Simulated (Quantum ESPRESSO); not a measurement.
# HfTe2 in Quantum ESPRESSO: work function with PBE

Aim: the work function of HfTe2 with PBE.

Program: Quantum ESPRESSO 7.5. These are calculated values, not measurements. Logs are shortened: lines on timing, memory, paths and dates and some standing lists are left out, and cuts for length are marked.

**1. Starting point**

The cell holds a slab with vacuum, 6 atoms: a = 3.992 Å, b = 3.992 Å, c = 25.511 Å, α = 90.00°, β = 90.00°, γ = 120.00°.

**2. Work function, PBE**

Contents of pw.in:

```
&CONTROL
  calculation = 'scf'
  prefix = 'pwscf'
  outdir = './tmp'
  pseudo_dir = './pseudo'
  tprnfor = .true.
  disk_io = 'low'
/
&SYSTEM
  ibrav = 0
  celldm(1) = 8
  nat = 6
  ntyp = 2
  ecutwfc = 80
  nbnd = 57
  occupations = 'smearing'
  smearing = 'fd'
  degauss = 0.00367493
/
&ELECTRONS
  conv_thr = 6d-09
  electron_maxstep = 150
  mixing_beta = 0.3
  mixing_mode = 'local-TF'
/
ATOMIC_SPECIES
Te   127.6000 Te.upf
Hf   178.4900 Hf.upf
CELL_PARAMETERS alat
  0.9430678584715  -0.0000000000000   0.0000000000000
 -0.4715339292226   0.8167207229349   0.0000000000000
  0.0000000000000   0.0000000000000   6.0260008185409
ATOMIC_POSITIONS crystal
Te     0.6666666700    0.3333333400    0.2939956856
Hf     0.0000000000    0.0000000000    0.3621677136
Te     0.3333333300    0.6666666600    0.4303397416
Te     0.6666666700    0.3333333400    0.5696602584
Hf     0.0000000000    0.0000000000    0.6378322864
Te     0.3333333300    0.6666666600    0.7060043144
K_POINTS automatic
8 8 1 0 0 0
```

Contents of pp_density.in:

```
&INPUTPP
  prefix = 'pwscf'
  outdir = './tmp'
  filplot = 'density.dat'
  plot_num = 0
/
&PLOT
  nfile = 1
  filepp(1) = 'density.dat'
  iflag = 3
  output_format = 6
  fileout = 'density.cube'
/
```

Contents of pp_potential.in:

```
&INPUTPP
  prefix = 'pwscf'
  outdir = './tmp'
  filplot = 'potential.dat'
  plot_num = 11
/
&PLOT
  nfile = 1
  filepp(1) = 'potential.dat'
  iflag = 3
  output_format = 6
  fileout = 'potential.cube'
/
```

Contents of pp_elf.in:

```
&INPUTPP
  prefix = 'pwscf'
  outdir = './tmp'
  filplot = 'elf.dat'
  plot_num = 8
/
&PLOT
  nfile = 1
  filepp(1) = 'elf.dat'
  iflag = 3
  output_format = 6
  fileout = 'elf.cube'
/
```

Potentials or basis: PseudoDojo 0.4.1 SR PBE standard.

On the command line:

```console
$ OMP_NUM_THREADS=1 pw.x -in pw.in > pw.out
$ OMP_NUM_THREADS=1 pp.x -in pp_density.in > pp_density.out
$ OMP_NUM_THREADS=1 pp.x -in pp_potential.in > pp_potential.out
$ OMP_NUM_THREADS=1 pp.x -in pp_elf.in > pp_elf.out
```

pw.out:

```text
This program is part of the open-source Quantum ESPRESSO suite
     for quantum simulation of materials; please cite
[... 9 lines left out ...]
     --------------------
     sticks:   dense  smooth     PW     G-vecs:    dense   smooth      PW
     Sum        1261    1261    349               229931   229931   34093

     Using Slab Decomposition

     bravais-lattice index     =            0
     lattice parameter (alat)  =       8.0000  a.u.
     unit-cell volume          =    2376.3788 (a.u.)^3
     number of atoms/cell      =            6
     number of atomic types    =            2
     number of electrons       =        88.00
     number of Kohn-Sham states=           57
     kinetic-energy cutoff     =      80.0000  Ry
     charge density cutoff     =     320.0000  Ry
     scf convergence threshold =      6.0E-09
     mixing beta               =       0.3000
     number of iterations used =            8  local-TF  mixing
     Exchange-correlation= PBE
                           (   1   4   3   4   0   0   0)

     celldm(1)=   8.000000  celldm(2)=   0.000000  celldm(3)=   0.000000
     celldm(4)=   0.000000  celldm(5)=   0.000000  celldm(6)=   0.000000

     crystal axes: (cart. coord. in units of alat)
               a(1) = (   0.943068  -0.000000   0.000000 )
               a(2) = (  -0.471534   0.816721   0.000000 )
               a(3) = (   0.000000   0.000000   6.026001 )

     reciprocal axes: (cart. coord. in units 2 pi/alat)
               b(1) = (  1.060369  0.612204 -0.000000 )
               b(2) = (  0.000000  1.224409 -0.000000 )
               b(3) = ( -0.000000 -0.000000  0.165948 )

     PseudoPot. # 1 for Te read from file:
     Te.upf
     Pseudo is Norm-conserving + core correction, Zval = 16.0
     Generated using ONCVPSP code by D. R. Hamann
     Using radial grid of 1294 points,  6 beta functions with:
                l(1) =   0
                l(2) =   0
                l(3) =   1
                l(4) =   1
                l(5) =   2
                l(6) =   2

     PseudoPot. # 2 for Hf read from file:
     Hf.upf
     Pseudo is Norm-conserving + core correction, Zval = 12.0
     Generated using ONCVPSP code by D. R. Hamann
     Using radial grid of 1656 points,  8 beta functions with:
                l(1) =   0
                l(2) =   0
                l(3) =   1
                l(4) =   1
                l(5) =   2
                l(6) =   2
                l(7) =   3
                l(8) =   3

     atomic species   valence    mass     pseudopotential
     Te               16.00   127.60000     Te( 1.00)
     Hf               12.00   178.49000     Hf( 1.00)

     12 Sym. Ops., with inversion, found

   Cartesian axes

     site n.     atom                  positions (alat units)
[... 17 lines left out ...]
        k(    9) = (   0.2650923   0.4591533   0.0000000), wk =   0.1875000
        k(   10) = (   0.2650923   0.6122044   0.0000000), wk =   0.1875000

     Dense  grid:   229931 G-vectors     FFT dimensions: (  45,  45, 288)

     Initial potential from superposition of free atoms

     starting charge      87.9955, renormalised to      88.0000

     negative rho (up, down):  4.790E-05 0.000E+00
     Starting wfcs are   56 randomized atomic wfcs +    1 random wfcs

     Self-consistent Calculation

     iteration #  1     ecut=    80.00 Ry     beta= 0.30
     Davidson diagonalization with overlap
     ethr =  1.00E-02,  avg # of iterations =  4.8

     Threshold (ethr) on eigenvalues was too large:
     Diagonalizing with lowered threshold

     Davidson diagonalization with overlap
     ethr =  1.87E-04,  avg # of iterations =  6.7

     negative rho (up, down):  3.159E-08 0.000E+00
[... 36 lines left out ...]
     total energy              =   -1064.88663339 Ry
     estimated scf accuracy    <       0.00090161 Ry

     iteration #  7     ecut=    80.00 Ry     beta= 0.30
     Davidson diagonalization with overlap
     c_bands:  1 eigenvalues not converged
     ethr =  1.02E-06,  avg # of iterations =  6.4

     total energy              =   -1064.88675679 Ry
     estimated scf accuracy    <       0.00025398 Ry

     iteration #  8     ecut=    80.00 Ry     beta= 0.30
     Davidson diagonalization with overlap
     ethr =  2.89E-07,  avg # of iterations =  4.4
[... 47 lines left out ...]
     iteration # 14     ecut=    80.00 Ry     beta= 0.30
     Davidson diagonalization with overlap
     ethr =  3.20E-11,  avg # of iterations =  2.6

     End of self-consistent calculation

          k = 0.0000 0.0000 0.0000 ( 28769 PWs)   bands (ev):

   -60.1429 -60.1429 -33.5455 -33.5455 -33.5452 -33.5452 -33.5242 -33.5242
   -33.5240 -33.5240 -33.5128 -33.5124 -33.5045 -33.5045 -33.5045 -33.5045
   -33.4804 -33.4804 -33.4804 -33.4804 -33.4671 -33.4671 -28.7104 -28.7104
   -28.7033 -28.7033 -28.7033 -28.7033  -9.1287  -9.0328  -8.1100  -7.9622
    -1.8032  -1.2949   0.7108   0.7108   0.7281   0.7281   1.1353   2.0745
     3.1030   3.1030   3.1675   3.1675   3.7796   3.7796   3.7865   3.7865
     3.8836   4.1527   6.7821   6.9774   6.9774   7.0695   7.1391   7.1391
     7.4294
[... 25 lines left out ...]
   -60.1417 -60.1417 -33.5454 -33.5452 -33.5421 -33.5418 -33.5255 -33.5252
   -33.5243 -33.5239 -33.5107 -33.5105 -33.5044 -33.5044 -33.5009 -33.5009
   -33.4817 -33.4817 -33.4807 -33.4807 -33.4651 -33.4651 -28.7612 -28.7612
   -28.7155 -28.7155 -28.6930 -28.6930  -8.0674  -7.9955  -7.7426  -7.6785
    -1.6831  -1.5776  -0.8375  -0.5877  -0.0724   0.3084   0.6772   0.7391
     1.0949   1.5153   1.7110   1.8105   2.9792   3.0868   5.1333   5.1596
     5.2497   5.3752   6.5358   6.7859   6.9781   6.9997   7.2352   7.5475
     7.8216

          k = 0.0000-0.6122 0.0000 ( 28704 PWs)   bands (ev):

   -60.1416 -60.1416 -33.5454 -33.5452 -33.5416 -33.5412 -33.5257 -33.5254
   -33.5243 -33.5239 -33.5104 -33.5102 -33.5044 -33.5044 -33.5003 -33.5003
   -33.4819 -33.4819 -33.4807 -33.4807 -33.4648 -33.4648 -28.7711 -28.7711
   -28.7175 -28.7175 -28.6900 -28.6900  -7.8583  -7.8148  -7.6165  -7.5780
    -2.1366  -2.1022  -0.8888  -0.6609   0.3130   0.3301   0.5970   0.6630
     0.8578   1.3213   1.6847   1.7957   2.9050   3.0009   5.2422   5.2436
     5.2509   5.2578   6.3394   6.5540   7.0718   7.1814   7.3595   7.5392
     8.0467
[... 47 lines left out ...]
   -60.1414 -60.1414 -33.5441 -33.5439 -33.5422 -33.5421 -33.5256 -33.5255
   -33.5245 -33.5239 -33.5102 -33.5102 -33.5029 -33.5029 -33.5012 -33.5012
   -33.4821 -33.4821 -33.4807 -33.4807 -33.4646 -33.4646 -28.7579 -28.7579
   -28.7390 -28.7390 -28.6882 -28.6881  -7.6682  -7.6397  -7.5840  -7.5750
    -1.5849  -1.5534  -0.8148  -0.6985  -0.4391  -0.4106   0.3206   0.4319
     0.6323   0.7139   0.8039   0.9432   4.1580   4.2595   4.8890   5.0042
     5.0644   5.2111   6.3134   6.4893   6.7190   7.2014   7.5602   8.1817
     8.6398

     the Fermi energy is     2.9221 ev

!    total energy              =   -1064.88682081 Ry
     estimated scf accuracy    <          5.7E-09 Ry
     smearing contrib. (-TS)   =      -0.00092823 Ry
     internal energy E=F+TS    =   -1064.88589258 Ry

     The total energy is F=E-TS. E is the sum of the following terms:
     one-electron contribution =   -4119.05822022 Ry
     hartree contribution      =    2065.14563093 Ry
     xc contribution           =    -254.04927995 Ry
     ewald contribution        =    1243.07597667 Ry

     convergence has been achieved in  14 iterations

     Forces acting on atoms (cartesian axes, Ry/au):

     atom    1 type  1   force =     0.00000000    0.00000000   -0.00952249
     atom    2 type  2   force =    -0.00000000   -0.00000000    0.00080980
     atom    3 type  1   force =     0.00000000   -0.00000000    0.00813155
     atom    4 type  1   force =     0.00000000    0.00000000   -0.00813155
     atom    5 type  2   force =     0.00000000    0.00000000   -0.00080980
     atom    6 type  1   force =     0.00000000   -0.00000000    0.00952249

     Total force =     0.017746     Total SCF correction =     0.000534

=------------------------------------------------------------------------------=
   JOB DONE.
=------------------------------------------------------------------------------=
```

pp_density.out:

```text
This program is part of the open-source Quantum ESPRESSO suite
     for quantum simulation of materials; please cite
         "P. Giannozzi et al., J. Phys.:Condens. Matter 21 395502 (2009);
         "P. Giannozzi et al., J. Phys.:Condens. Matter 29 465901 (2017);
         "P. Giannozzi et al., J. Chem. Phys. 152 154105 (2020);
     in publications or presentations arising from this work. More details at

     IMPORTANT: XC functional enforced from input :
     Exchange-correlation= PBE
                           (   1   4   3   4   0   0   0)
     Any further DFT definition will be discarded
     Please, verify this is what you really want

     G-vector sticks info
     --------------------
     sticks:   dense  smooth     PW     G-vecs:    dense   smooth      PW
     Sum        1261    1261    349               229931   229931   34093

     Using Slab Decomposition

     Calling punch_plot, plot_num =   0
     Writing data to file  density.dat
     Reading data from file  density.dat

     Writing data to be plotted to file density.cube
     Plot Type: 3D                     Output format: Gaussian cube

=------------------------------------------------------------------------------=
   JOB DONE.
=------------------------------------------------------------------------------=
```

It took 9.7 min on 1 thread of Arm Neoverse V1, shared host; peak memory 0.65 GiB.

Results:

| Quantity | Value |
| --- | --- |
| Free energy | -14488.5233 eV |
| Largest force | 0.245 eV/Å |
| Band gap on the k mesh | none (metal or under the smearing width) |
| Work function of the upper face | 4.78 eV |
| Work function of the lower face | 4.78 eV |

Forces on the atoms (eV/Å):
```
Te   0.000  0.000 -0.245
Hf   0.000  0.000  0.021
Te   0.000  0.000  0.209
Te   0.000  0.000 -0.209
Hf   0.000  0.000 -0.021
Te   0.000  0.000  0.245
```

Spin-orbit coupling is left out, which matters for the levels of Hf, Te.
